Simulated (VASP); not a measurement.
# PtS (P4_2/mmc) in VASP: reference runs

Reference runs on PtS: the cell as given and a disturbed copy.

Program: VASP 6.6.1. These are calculated values, not measurements. Logs are shortened: lines on timing, memory, paths and dates and some standing lists are left out, and cuts for length are marked.

## Step 1: The crystal as given

Symmetry: P4_2/mmc, No. 131, tetragonal system. Conventional cell: a = 3.494 Å, b = 3.494 Å, c = 6.116 Å, α = 90.00°, β = 90.00°, γ = 90.00°. Around Pt (site symmetry mmm) lie 4 S at 2.32 Å. S (site symmetry -4m2) has 4 Pt at 2.32 Å as nearest neighbours.

The cell comes from a database or a generator and needn't be the stable form of this composition.

## Step 2: Single point, PBE

INCAR

```
SYSTEM = PtS
PREC = Accurate ; ENCUT = 520
EDIFF = 1E-7 ; ISMEAR = -1
SIGMA = 0.05 ; LREAL = .False.
LASPH = .True. ; NELM = 80
ALGO = Normal ; ISIF = 2
LWAVE = .False. ; LCHARG = .False.
GGA = PE ; NBANDS = 24
```

KPOINTS

```
Automatic mesh
0
Gamma
  8 8 5
  0 0 0
```

POSCAR

```
PtS
1.0
    3.4944617300      0.0000000000      0.0000000000
    0.0000000000      3.4944617300      0.0000000000
    0.0000000000      0.0000000000      6.1162938900
Pt S
2 2
Direct
    0.0000000000      0.5000000000      0.0000000000
    0.5000000000      0.0000000000      0.5000000000
    0.0000000000      0.0000000000      0.2500000000
    0.0000000000      0.0000000000      0.7500000000
```

Potentials or basis: VASP PAW PBE potentials, release 64 (Pt, S).

Command:

```sh
cat potpaw_PBE.64/Pt/POTCAR potpaw_PBE.64/S/POTCAR > POTCAR
mpirun -np 1 vasp_std > vasp.out
```

OUTCAR:

```text
SYSTEM = PtS
   PREC = Accurate
   ENCUT = 520
   EDIFF = 1E-7
   ISMEAR = -1
   LREAL = .False.
   LASPH = .True.
   NELM = 80
   ISIF = 2
   GGA = PE

 ion  position               nearest neighbor table
   1  0.000  0.500  0.000-   3 2.32   4 2.32   3 2.32   4 2.32
   2  0.500  0.000  0.500-   3 2.32   4 2.32   3 2.32   4 2.32
   3  0.000  0.000  0.250-   1 2.32   2 2.32   1 2.32   2 2.32
   4  0.000  0.000  0.750-   1 2.32   2 2.32   1 2.32   2 2.32

  LATTYP: Found a simple tetragonal cell.
 ALAT       =     3.4944617300
 C/A-ratio  =     1.7502821214

  Lattice vectors:

 A1 = (   3.4944617300,   0.0000000000,   0.0000000000)
 A2 = (   0.0000000000,   3.4944617300,   0.0000000000)
 A3 = (   0.0000000000,   0.0000000000,   6.1162938900)

Analysis of symmetry for initial positions (statically):
=====================================================================
 Subroutine PRICEL returns:
 Original cell was already a primitive cell.

 Routine SETGRP: Setting up the symmetry group for a
 simple tetragonal supercell.

 Subroutine GETGRP returns: Found 16 space group operations
 (whereof  8 operations were pure point group operations)
 out of a pool of 16 trial point group operations.

The static configuration has the point symmetry D_2h.
 The point group associated with its full space group is D_4h.

Analysis of symmetry for dynamics (positions and initial velocities):
=====================================================================
 Subroutine PRICEL returns:
 Original cell was already a primitive cell.

 Routine SETGRP: Setting up the symmetry group for a
 simple tetragonal supercell.

 Subroutine GETGRP returns: Found 16 space group operations
 (whereof  8 operations were pure point group operations)
 out of a pool of 16 trial point group operations.

The dynamic configuration has the point symmetry D_2h.
 The point group associated with its full space group is D_4h.

 Subroutine INISYM returns: Found 16 space group operations
 (whereof  8 operations are pure point group operations),
 and found     1 'primitive' translations

----------------------------------------------------------------------------------------

                                     Primitive cell

  volume of cell :      74.6877

  direct lattice vectors                    reciprocal lattice vectors
     3.494461730  0.000000000  0.000000000     0.286167106  0.000000000  0.000000000
     0.000000000  3.494461730  0.000000000     0.000000000  0.286167106  0.000000000
     0.000000000  0.000000000  6.116293890     0.000000000  0.000000000  0.163497703

  length of vectors
     3.494461730  3.494461730  6.116293890     0.286167106  0.286167106  0.163497703

  position of ions in fractional coordinates (direct lattice)
     0.000000000  0.500000000  0.000000000
     0.500000000  0.000000000  0.500000000
     0.000000000  0.000000000  0.250000000
     0.000000000  0.000000000  0.750000000

  ion indices of the primitive-cell ions
   primitive index   ion index
                 1           1
                 2           2
                 3           3
                 4           4

----------------------------------------------------------------------------------------

 KPOINTS: Automatic mesh

Automatic generation of k-mesh.
 Grid dimensions read from file:
 generate k-points for:    8    8    5

 Generating k-lattice:

  Cartesian coordinates                     Fractional coordinates (reciprocal lattice)
     0.035770888  0.000000000  0.000000000     0.125000000  0.000000000  0.000000000
     0.000000000  0.035770888  0.000000000     0.000000000  0.125000000  0.000000000
     0.000000000  0.000000000  0.032699541     0.000000000  0.000000000  0.200000000

  Length of vectors
     0.035770888  0.035770888  0.032699541

  Shift w.r.t. Gamma in fractional coordinates (k-lattice)
     0.000000000  0.000000000  0.000000000

 Subroutine IBZKPT returns following result:
 ===========================================

 Found     45 irreducible k-points:

 Following reciprocal coordinates:
            Coordinates               Weight
  0.000000  0.000000  0.000000      1.000000
  0.125000  0.000000  0.000000      4.000000
  0.250000  0.000000  0.000000      4.000000
  0.375000  0.000000  0.000000      4.000000
  0.500000  0.000000  0.000000      2.000000
  0.125000  0.125000  0.000000      4.000000
[... 37 lines left out ...]
  0.500000  0.375000  0.400000      8.000000
  0.500000  0.500000  0.400000      2.000000
   k-points           NKPTS =     45   k-points in BZ     NKDIM =     45   number of bands    NBANDS=     24
   number of dos      NEDOS =    301   number of ions     NIONS =      4
   total plane-waves  NPLWV =  37632
   dimension x,y,z NGX =    28 NGY =   28 NGZ =   48
   dimension x,y,z NGXF=    56 NGYF=   56 NGZF=   96
   ions per type =               2   2
   NGX,Y,Z   is equivalent  to a cutoff of  13.32, 13.32, 13.05 a.u.
   NGXF,Y,Z  is equivalent  to a cutoff of  26.64, 26.64, 26.09 a.u.
 SYSTEM =  PtS
   PREC   = accura    normal or accurate (medium, high low for compatibility)
   ISTART =      0    job   : 0-new  1-cont  2-samecut
   ICHARG =      2    charge: 1-file 2-atom 10-const
   ISPIN  =      1    spin polarized calculation?
   LNONCOLLINEAR =      F non collinear calculations
   LSORBIT =      F    spin-orbit coupling
   LASPH  =      T    aspherical Exc in radial PAW
   ENCUT  =  520.0 eV  38.22 Ry    6.18 a.u.   6.50  6.50 11.37*2*pi/ulx,y,z
   NELM   =     80;   NELMIN=  2; NELMDL= -5     # of ELM steps
   EDIFF  = 0.1E-06   stopping-criterion for ELM
   LREAL  =      F    real-space projection
   EDIFFG = 0.1E-05   stopping-criterion for IOM
   NSW    =      0    number of steps for IOM
   IBRION =     -1    ionic relax: 0-MD 1-quasi-New 2-CG
   NFREE  =      0    steps in history (QN), initial steepest desc. (CG)
   ISIF   =      2    stress and relaxation
   ISYM   =      2    0-nonsym 1-usesym 2-fastsym
   POTIM  = 0.5000    time-step for ionic-motion
   TEBEG  =    0.0;   TEEND  =   0.0 temperature during run
   PSTRESS=    0.0 pullay stress
   NELECT =      32.0000    total number of electrons
   NUPDOWN=      -1.0000    fix difference up-down
   EMIN   =  10.00;   EMAX   =-10.00  energy-range for DOS
   EFERMI =   0.00;   METHOD = LEGACY
   ISMEAR =    -1;   SIGMA  =   0.05  broadening in eV -4-tet -1-fermi 0-gaus
   EFERMI_NEDOS =   21; number of points for ismear=-14 and -15
   IALGO  =     38    algorithm
   IMIX   =      4    mixing-type and parameters
     AMIX     =   0.40;   BMIX     =  1.00
     AMIX_MAG =   1.60;   BMIX_MAG =  1.00
  volume/ion in A,a.u.               =      18.67       126.00
  Fermi-wavevector in a.u.,A,eV,Ry     =   1.234171  2.332244 20.724081  1.523177
  Thomas-Fermi vector in A             =   2.368871
   LORBIT       =      0    0 simple, 1 ext, 2 COOP (PROOUT), +10 PAW based schemes
   GGA     = PE    functional components
   LHFCALC =     F    Hartree Fock is set to
   AEXX    =    0.0000 exact exchange contribution
   IVDW    =     0    specifies the selected vdW correction
   LEPSILON=     F    determine dielectric tensor
   LRPA    =     F    only Hartree local field effects (RPA)
 non-spin polarized calculation
  energy-cutoff  :      520.00
  volume of cell :       74.69
 maximum number of plane-waves:      2039
 NGX is ok and might be reduce to    28
   NGX = 13   NGY = 13   NGZ = 23

 number of electron      32.0000005 magnetization

 Free energy of the ion-electron system (eV)
  ---------------------------------------------------
  ext. energy  EPLUGINS =         0.00000000
  ---------------------------------------------------
  free energy    TOTEN  =       -22.14684385 eV

  energy without entropy =      -22.14662486  energy(sigma->0) =      -22.14673435

 E-fermi :   6.9534     XC(G=0): -10.8397

 val. band max:        6.7029301426   @ k =   0.5000   0.5000   0.0000
 cond. band min:       7.1007711702   @ k =   0.5000   0.5000   0.0000
 fundamental gap:      0.3978410275
 Fermi energy:         6.9533501949

 k-point     1 :       0.0000    0.0000    0.0000
  band No.  band energies     occupation
      1      -8.7094      2.00000
      2      -6.5790      2.00000
      3      -2.1010      2.00000
      4       0.4451      2.00000
      5       0.4451      2.00000
      6       2.4467      2.00000
[... 16 lines left out ...]
     23      14.3365      0.00000
     24      14.3365      0.00000

 k-point     2 :       0.1250    0.0000    0.0000
  band No.  band energies     occupation
      1      -8.5986      2.00000
      2      -6.6122      2.00000
      3      -1.9481      2.00000
      4       0.4788      2.00000
      5       0.4998      2.00000
      6       2.2206      2.00000
[... 16 lines left out ...]
     23      14.4937      0.00000
     24      14.5950      0.00000

 k-point     3 :       0.2500    0.0000    0.0000
  band No.  band energies     occupation
      1      -8.3120      2.00000
      2      -6.6925      2.00000
      3      -1.5398      2.00000
      4       0.5625      2.00000
      5       0.7056      2.00000
      6       1.1426      2.00000
[... 16 lines left out ...]
     23      15.2162      0.00000
     24      16.0858      0.00000

 k-point     4 :       0.3750    0.0000    0.0000
  band No.  band energies     occupation
      1      -7.9912      2.00000
      2      -6.7728      2.00000
      3      -1.0311      2.00000
      4       0.1213      2.00000
      5       0.6496      2.00000
      6       1.1042      2.00000
[... 16 lines left out ...]
     23      15.6579      0.00000
     24      16.4116      0.00000

 k-point     5 :       0.5000    0.0000    0.0000
  band No.  band energies     occupation
      1      -7.8455      2.00000
      2      -6.8060      2.00000
      3      -0.6513      2.00000
      4      -0.4261      2.00000
      5       0.6868      2.00000
      6       1.4629      2.00000
[... 883 lines left out ...]
 k-point    38 :       0.3750    0.1250    0.4000
  band No.  band energies     occupation
      1      -7.7532      2.00000
      2      -6.9775      2.00000
      3      -0.5878      2.00000
      4       0.0509      2.00000
      5       0.4235      2.00000
      6       1.5263      2.00000
[... 16 lines left out ...]
     23      15.2389      0.00000
     24      15.8579      0.00000

 k-point    39 :       0.5000    0.1250    0.4000
  band No.  band energies     occupation
      1      -7.7364      2.00000
      2      -6.8122      2.00000
      3      -0.5435      2.00000
      4      -0.3119      2.00000
      5       0.3928      2.00000
      6       1.5079      2.00000
[... 16 lines left out ...]
     23      14.8162      0.00000
     24      15.4655      0.00000

 k-point    40 :       0.2500    0.2500    0.4000
  band No.  band energies     occupation
      1      -7.5702      2.00000
      2      -7.2385      2.00000
      3      -0.3547      2.00000
      4      -0.0113      2.00000
      5       1.3376      2.00000
      6       1.4705      2.00000
[... 16 lines left out ...]
     23      15.9540      0.00000
     24      16.3237      0.00000

 [... further k-points ...]
[... 5 lines left out ...]
  --------------------------------------------------------------------------------------
  -------------------------------------------------------------------------------------
  Total        1.1010298      1.1010298      0.9521256     -0.0000000      0.0000000      0.0000000
  in kB       23.6189576     23.6189576     20.4247098     -0.0000000      0.0000000      0.0000000
  external PRESSURE =      22.5542083 kB  Pullay stress =       0.0000000 kB

 VOLUME and BASIS-vectors are now :
 -----------------------------------------------------------------------------
  energy-cutoff  :      520.00
  volume of cell :       74.69
      direct lattice vectors                 reciprocal lattice vectors
     3.494461730  0.000000000  0.000000000     0.286167106  0.000000000  0.000000000
     0.000000000  3.494461730  0.000000000     0.000000000  0.286167106  0.000000000
     0.000000000  0.000000000  6.116293890     0.000000000  0.000000000  0.163497703

 POSITION                                       TOTAL-FORCE (eV/Angst)
 -----------------------------------------------------------------------------------
      0.00000      1.74723      0.00000         0.000000      0.000000     -0.000000
      1.74723      0.00000      3.05815         0.000000      0.000000     -0.000000
      0.00000      0.00000      1.52907         0.000000      0.000000     -0.000000
      0.00000      0.00000      4.58722         0.000000     -0.000000      0.000000
 -----------------------------------------------------------------------------------
    total drift:                                0.000000      0.000000      0.000000

  FREE ENERGIE OF THE ION-ELECTRON SYSTEM (eV)
  ---------------------------------------------------
  free  energy   TOTEN  =       -22.1468438483 eV

  energy  without entropy=      -22.1466248556  energy(sigma->0) =      -22.14673435
```

Wall time 56 s (1 thread of Intel Xeon Platinum 8488C (Sapphire Rapids), shared host); peak memory 0.22 GiB.

Results:

* Free energy: -22.1468 eV
* Pressure: 2.3 GPa
* Band gap on the k mesh: 0.40 eV, direct

Levels at points of the mesh, in eV from the valence-band top:
| k point | band 13 | band 14 | band 15 | band 16 | band 17 | band 18 | band 19 | band 20 |
| --- | --- | --- | --- | --- | --- | --- | --- | --- |
| (0.00, 0.00, 0.00) | -2.11 | -1.89 | -1.80 | -1.49 | 3.39 | 3.39 | 3.62 | 5.27 |
| (0.50, 0.00, 0.00) | -2.08 | -0.94 | -0.43 | -0.37 | 1.39 | 2.60 | 2.75 | 5.02 |
| (0.50, 0.50, 0.00) | -2.33 | -1.87 | 0.00 | 0.00 | 0.40 | 1.37 | 4.20 | 5.86 |

Caveat: spin-orbit coupling is left out, which moves the levels of the heavy elements; an odd mesh through Γ misses points on the zone boundary, where band edges often lie.

## Step 3: Single point, PBE (atoms moved at random, drawn with an rms of 0.05 Å)

INCAR

```
PREC = Accurate
ENCUT = 520
EDIFF = 1E-7
ISMEAR = -1
SIGMA = 0.05
LREAL = F
LASPH = T
NELM = 60
ALGO = Normal
ISIF = 2
LWAVE = F
LCHARG = F
GGA = PE
NBANDS = 24
```

KPOINTS

```
Automatic mesh
0
Gamma
  8 8 5
```

POSCAR

```
PtS
1.0
    3.4944617300      0.0000000000      0.0000000000
    0.0000000000      3.4944617300      0.0000000000
    0.0000000000      0.0000000000      6.1162938900
Pt S
2 2
Direct
    0.0321400000      0.5149370000      0.0034860000
    0.4943370000      0.0081800000      0.5005780000
    0.0011620000     -0.0162680000      0.2525550000
   -0.0188840000     -0.0044220000      0.7521500000
```

Potentials or basis: VASP PAW PBE potentials, release 64 (Pt, S).

Command:

```sh
cat potpaw_PBE.64/Pt/POTCAR potpaw_PBE.64/S/POTCAR > POTCAR
mpirun -np 1 vasp_std > vasp.out
```

Run time: 3.1 min. Hardware: 1 thread of Intel Xeon Platinum 8488C (Sapphire Rapids), shared host; peak memory 0.36 GiB.

Results (log left out):

```
Free energy            : -21.9446 eV
Pressure               : 2.8 GPa
Largest force          : 2.118 eV/Å
Band gap on the k mesh : 0.38 eV, direct
```

Forces in eV/Å, atoms in the order of the input:
```
Pt  -0.998 -1.849 -0.273
Pt  -0.575 -0.678  0.167
S    0.379  1.519  0.094
S    1.195  1.008  0.012
```

Stress tensor (GPa, compression positive):
```
 2.35 -0.46  2.28
-0.46  2.93  1.48
 2.28  1.48  3.05
```

Levels at points of the mesh, in eV from the valence-band top:
```tsv
k point	band 14	band 15	band 16	band 17	band 18	band 19
(0.00, 0.00, 0.00)	-1.84	-1.72	-1.29	3.21	3.28	3.60
(0.50, 0.00, 0.00)	-0.94	-0.48	-0.19	1.41	2.19	3.10
(0.00, 0.50, 0.00)	-0.84	-0.46	-0.33	1.39	2.32	3.08
(0.50, 0.50, 0.00)	-1.82	-0.06	0.00	0.38	1.38	4.18
```

Caveat: spin-orbit coupling is left out, which moves the levels of the heavy elements; an odd mesh through Γ misses points on the zone boundary, where band edges often lie.
